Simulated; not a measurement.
The system is NaCrO2.

```
Cr Na O
1.0
     1.49540    0.86337    5.25411
    -1.49540    0.86337    5.25411
     0.00000   -1.72674    5.25411
Cr Na O
1 1 2
Direct
  0.00000 0.00000 0.00000
  0.50000 0.50000 0.50000
  0.73280 0.73280 0.73280
  0.26720 0.26720 0.26720
```

The cell is a database's computed one.

Base run:

| Quantity | Value |
| --- | --- |
| Program | unnamed code |
| Functional | PBE |
| Potentials or basis | built-in PAW |
| Cutoff | 420 eV (not typed: the program's choice for these potentials) |
| k mesh | 10 × 10 × 10 |
| Occupations | fermi-dirac, width 0.05 eV |
| Spin | collinear spin, ferromagnetic start |
| Starting moments | [3.0, 0.0, 0.0, 0.0] μB |

Its results: band gap on the k mesh 1.33 eV, indirect (least direct gap 1.55 eV); pressure 4.3 GPa; net moment 3.00 μB per cell; site moments Cr +2.43; Na +0.00; O +0.03 μB; largest force 0.040 eV/Å.

Problem. The run is repeated on the same cell with these changes: functional from PBE to BLYP. What comes out?

Solution. Band gap on the k mesh 1.24 eV, indirect (least direct gap 1.47 eV); pressure 8.8 GPa; net moment 3.00 μB per cell; site moments Cr +2.42; Na +0.00; O +0.04 μB; largest force 0.193 eV/Å.

BLYP binds less tightly than PBE, so the same cell stands under more pressure.

Caveats: a cell with one magnetic atom can't hold antiferromagnetic order, which such compounds often take; the PAW data sets come from PBE, with cores solved anew for the run's functional, which leaves a small shift of forces and pressure (some runs).

Wall times with 4 atoms in the input: BLYP band structure, 13 s on 2 threads of Arm Neoverse V2; PBE band structure, 17 s on 2 threads of Arm Neoverse V1. Launch command: `dft run input.yaml --threads 2 --pin off --max-ram 5632MiB --backend cpu --events-out ev --progress --plain --runs-dir out`. The times give a sense of scale, and aren't a controlled comparison. The hosts were shared with other jobs. The program was a development build.
